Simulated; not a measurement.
# WTe2: strain energy, fitted

WTe2, P6_3/mmc, a = 3.500 Å, c = 13.743 Å. This isn't the usual stable structure of the compound. The program: PBE+D3(BJ), PAW, 420 eV, Γ-centred 9×9×2 mesh on 6 atoms, Gaussian smearing 0.02 eV; no spin polarisation. Series: biaxial strain in the a-b plane, c and atoms relaxed; x is the strain in per cent. y is the free energy over the unstrained cell, V0 = 24.298 Å³/atom.

| x (%) | y (meV/atom) |
| --- | --- |
| -4.5 | 55.09 |
| -3.0 | 23.53 |
| -1.5 | 5.67 |
| 0.0 | 0.00 |
| 1.5 | 5.29 |
| 3.0 | 20.56 |
| 4.5 | ? |

Problem. Fit y = c2 x² + c3 x³ to the other rows, turn c2 into a modulus, and predict the missing energy.

Solution. Least squares on the rows shown. y = 2.4551 x² − 0.058385 x³. In eV per unit strain² c2 is 24.55; M is the biaxial modulus (E = M V0 ε²): 24.55 × 160.2 / (24.298) = 162 GPa. At x = 4.5 the fit asked for gives 44.40 meV/atom. The run gave 44.99 meV/atom, so the fit is 0.59 meV/atom too low, 1.1 % of the span of the series, against an rms of 0.08 meV/atom on the fitted rows. The row lies outside the fitted range. With a term in x⁴ added, a fit to the same known rows predicts 45.06 meV/atom, so most of the miss is curvature that the known rows already hold.

In 2 of the 7 runs an atom lies near a switch of its D3 coefficient C6 between reference coordination numbers, so the dispersion energy changes steeply there and can bend the curve. Spin–orbit coupling is left out, which can shift energies with elements as heavy as these.

Timing: 14 of the runs behind this (inputs of 6 atoms) needed 8.8 to 59 s of wall time each (median 37 s), on one thread of Intel Xeon Platinum 8375C (Ice Lake). Of these: PBE+D3(BJ) single point, 8.8 s; PBE+D3(BJ) cell relaxation (6 runs), 42 to 59 s each. This isn't a like-for-like benchmark. The hosts were shared with other jobs. The program was a development build.
